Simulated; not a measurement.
## Magnetic orders of RuPbO$_{3}$

These are results of an electronic-structure code, DFT r2SCAN, scalar-relativistic, plane waves, PAW, not measurements.

```
CELL_PARAMETERS angstrom
4.00014 0.00000 0.00000
0.00000 4.00014 0.00000
0.00000 0.00000 4.00014
ATOMIC_POSITIONS crystal
Ru 0.00000 0.00000 0.00000
Pb 0.50000 0.50000 0.50000
O 0.00000 0.00000 0.50000
O 0.00000 0.50000 0.00000
O 0.50000 0.00000 0.00000
```

The plane-wave cutoff is 500 eV, the Γ-centred k-mesh is 10×10×10 and the occupation rule is Gaussian smearing, 0.1 eV. The list of starting moments (μB, in atom order) is 1 0 0 0 0. The check for lower electronic states after the SCF is off.

All runs keep this geometry, which isn't relaxed for the lowest state (largest force there 0.000 eV/Å, pressure -4.6 GPa) and needn't be a stable compound; relaxing each order would shift the differences by some 9 meV/atom, going by the pressures and a bulk modulus of about 150 GPa. A propagation vector, in units of the reciprocal vectors, doubles the cell, which takes an equally dense mesh. r2SCAN tends to overstate moments in metals, so a weak moment here may be absent in the real material. Site moments are spin moments in atom-centred spheres that scale with the neighbour distance. The states are those that the runs reached from these starts; a lower one can exist.

Problem. Starts tried: no spin; ferromagnetic; antiferromagnetic, doubled cell, propagation vector (0, 0, 1/2). Which state comes out lowest, and what are the moments?

Solution. The lowest state is ferromagnetic, reached from the start “ferromagnetic”, with site moments (μB) Ru +1.28, O +0.18 (×3).

| start | ends | energy above lowest (meV/atom) | site moments (μB) | gap on mesh (eV) | P (GPa) |
| --- | --- | --- | --- | --- | --- |
| no spin | non-magnetic | 59.6 | none over 0.05 | metal | -7.5 |
| ferromagnetic | ferromagnetic | 0.00 | Ru +1.28, O +0.18 (×3) | metal | -4.6 |
| antiferromagnetic, doubled cell, propagation vector (0, 0, 1/2) | antiferromagnetic | 16.6 | Ru +1.04, O +0.17 (×2), Ru -1.04, O -0.17 (×2) | metal | -5.7 |

Symmetry holds off the tilts and polar distortions that many cubic perovskites undergo.

Cost: 3 runs of about 2.8 core-minutes in all, on Intel Xeon (Ice Lake) (shared hosts).